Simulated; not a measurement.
A plane-wave DFT run (scalar-relativistic PAW potentials unless the input names others): input and command.

```yaml
crystal:
  lattice:
    - [3.0292290369, -0.3241610408, -0.3241610408]
    - [-0.3241610408, 3.0292290369, -0.3241610408]
    - [-0.3241610408, -0.3241610408, 3.0292290369]
  atoms:
    - { symbol: Al, position: [0.0, 0.0, 0.0] }
    - { symbol: Ru, position: [0.5, 0.5, 0.5] }
basis:
  ecutwfc: 500
kpoints:
  mp_grid: { grid: [22, 22, 22] }
hamiltonian:
  xc: r2scan
scf:
  max_iter: 75
output:
  forces: true
  eigenvalues: true
  stress: true
```

```bash
dft run input.yaml --threads 1 --pin off --max-ram 2560MiB --backend cpu --events-out ev --progress --plain --runs-dir out
```

Problem. Will this input run?

Solution. The program refuses it, because of no occupation method (scf.occupations: {"method": "gaussian", "width": 0.15} → not typed). With the sound run's settings it is accepted.

Abridged log:
```
Error: YAML parse error: `scf.occupations.method` is required: fixed only where the cell keeps a band gap throughout the run, explicit beside scf.occupations.values (under evaluate: without them), else a smearing such as fermi_dirac (scf.occupations.width is optional; its entry in the input reference gives the default)
```